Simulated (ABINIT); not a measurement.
Runs of ABINIT 10.8.3 (patched build) on HgS. Symmetry: F-43m, No. 216, cubic system. The conventional cell has a = 5.852 Å, b = 5.852 Å, c = 5.852 Å, α = 90.00°, β = 90.00°, γ = 90.00°. Hg (site symmetry -43m) has 4 S at 2.53 Å as nearest neighbours. Around S (site symmetry -43m) lie 4 Hg at 2.53 Å. Measurements of this composition are mostly on another form, of space group No. 152.

```csv
task,spin,cell,k mesh,cutoff (eV),cutoff smearing ecutsm (Ha),stop of the response cycle (tolvrs),q mesh,acoustic sum rule (asr),fine-grid cutoff,gap on the mesh (eV),pressure (GPa)
phonon dispersion,off,cell relaxed at zero pressure by an earlier run,"4 × 4 × 4, with 4 shifts",544,0.5,1e-09,2 × 2 × 2,1,1088.46 eV,-,-0.1
single point,off,cell squeezed,6 × 6 × 6,544,-,-,-,-,1088.46 eV,none,7.7
relaxation of cell and atoms,off,relaxed,6 × 6 × 6,544,0.5,-,-,-,1088.46 eV,none,0.0
single point,off,cell relaxed,6 × 6 × 6,544,-,-,-,-,1088.46 eV,none,-0.1
single point,"SOC, no magnetisation",as given,6 × 6 × 6,435,-,-,-,-,870.764 eV,0.12,(a)
```

Alike in all rows: level PBEsol; potentials or basis JTH PAW PBE v2.0; smearing fermi-dirac 0.05 eV.

Estimate the missing entries.

(a) 0.5.

Caveats: the PAW data sets were made with another functional, which shifts forces and pressure a little; the mesh is coarse for a metal's response (some runs).

A k mesh can miss the band edges, and rows without SOC leave out spin-orbit coupling on Hg.

A gap of «none» marks a metal or a gap under the smearing width.

Runs at the PBE level aren't shown here.

Time and hardware: 5 timed runs behind this took 14 s to 11 min of wall time each (median 52 s), on 1 to 4 threads or MPI ranks of Arm Neoverse V1 or Intel Xeon Platinum 8488C (Sapphire Rapids). For example: PBEsol single point (2 runs), 14 to 34 s each on 1 to 4 threads or MPI ranks; PBEsol cell relaxation, 52 s on 4 MPI ranks; PBEsol single point with spin-orbit coupling, 1.8 min on one thread. This isn't a like-for-like benchmark. The hosts were shared with other jobs.
